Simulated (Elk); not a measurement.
Core levels of NdSiRu

```
Nd Si Ru
1.0
     4.19700    0.00000    0.00000
     0.00000    4.19700    0.00000
     0.00000    0.00000    6.80700
Nd Si Ru
2 2 2
Direct
  0.50000 0.00000 0.67900
  0.00000 0.50000 0.32100
  0.50000 0.00000 0.17500
  0.00000 0.50000 0.82500
  0.00000 0.00000 0.00000
  0.50000 0.50000 0.00000
```

Atom numbers follow the list: Nd1, Nd2, Si3, Si4, Ru5, Ru6.

The geometry is COD entry 1536462, unchecked; take it as a test cell.

Where the f shell is localised, expect the real compound to differ from this run without U.

Runs of this kind can end on a higher state of the open shell or of the magnetic order, so this needn't be the ground state of the method.

The calculation used Elk 11.2.3 with local patches, DFT, PBE, all-electron APW+lo, Dirac cores, scalar-relativistic bands.

Numerical set-up: a Γ-centred 7×7×4 k mesh, Fermi–Dirac smearing of 0.0272 eV, R·Kmax = 7.5 on the mean sphere radius, lmax = 10, spin-polarised from start moments Nd1 up, Nd2 up, ending with a cell moment of 7.37 μB; Elk's stock basis has no local orbital for empty d or f shells, so empty levels can lie too high; no run of a second program bears this one out, and levels, gaps and moments can depend on Elk's basis and start.

Levels are Kohn–Sham eigenvalues in eV below the Fermi level. Cores are solved by the Dirac equation on point nuclei, without Breit or QED terms; the bands are scalar-relativistic. These are initial-state values: measured binding energies are usually larger (except deep s levels of the heaviest atoms), while splittings and shifts carry over better.

Nd1 (sphere radius 2.44 bohr, 57.14 e inside): 1s 43361.2, 2s 7008.5, 2p1/2 6629.9, 2p3/2 6109.8, 3s 1519.49, 3p1/2 1357.91, 3p3/2 1254.10, 3d3/2 972.88, 3d5/2 950.45, 4s 300.63, 4p1/2 239.61, 4p3/2 217.02, 4d3/2 116.72, 4d5/2 112.71
Si3 (sphere radius 1.92 bohr, 11.60 e inside): 1s 1779.70, 2s 133.59, 2p1/2 90.06, 2p3/2 89.41
Ru5 (sphere radius 2.27 bohr, 42.06 e inside): 1s 21922.5, 2s 3148.1, 2p1/2 2908.6, 2p3/2 2777.6, 3s 551.22, 3p1/2 458.29, 3p3/2 436.07, 3d3/2 271.66, 3d5/2 267.33

(1) What are the spin–orbit splittings of the core shells of Ru5?

## Answers

(1) 2p 131.0 eV, 3p 22.2 eV, 3d 4.3 eV.

The Elk run behind this (6 atoms in its input) needed 25 min of wall time on 2 threads (processor not recorded). The command was `OMP_NUM_THREADS=2 elk`.
